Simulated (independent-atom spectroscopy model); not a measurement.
## Photoelectron survey of SrSb₂O₆

Material: SrSb₂O₆, density 5.491 g/cm³ (from a cell in the Crystallography Open Database). Simulated without chemical shifts from Dirac-Slater cross sections, dipole angular factors and TPP-2M paths; analyser transmission is flat. The TPP-2M gap parameter is set to 0, which shortens the paths if the solid is an insulator. Listed are full shells bound by more than 14 eV, with kinetic energy above 150 eV and area above 1 % of the strongest (a doublet is listed only if both partners pass the cuts on binding and kinetic energy, and then whole if its stronger partner passes 1 %); Auger lines and the 2s levels of N, O and F are left out, and shallow levels are bands in real solids.

Conditions: photon energy 1486.7 eV, 90° between source and analyser.

```csv
binding energy (eV),assignment,relative intensity
20.1,Sr 4p3/2,2.4
21.6,Sr 4p1/2,1.2
32.1,Sb 4d5/2,16.1
33.3,Sb 4d3/2,11.2
38.9,Sr 4s,1.4
95.6,Sb 4p,26.0
134.2,Sr 3d5/2,11.9
136.0,Sr 3d3/2,8.2
153.2,Sb 4s,7.8
270.0,Sr 3p3/2,17.7
280.3,Sr 3p1/2,9.0
358.7,Sr 3s,7.7
528.2,Sb 3d5/2,100.0
532.0,O 1s,62.5
537.5,Sb 3d3/2,68.7
766.4,Sb 3p3/2,53.1
812.7,Sb 3p1/2,24.4
940.0,Sb 3s,16.3
```

Q: How do the shares of the listed intensity compare with the atomic fractions?

A: Sb: 72.6 % of the intensity, 22.2 % of the atoms; O: 14.0 % of the intensity, 66.7 % of the atoms; Sr: 13.3 % of the intensity, 11.1 % of the atoms. Subshell cross sections and mean free paths differ from peak to peak.
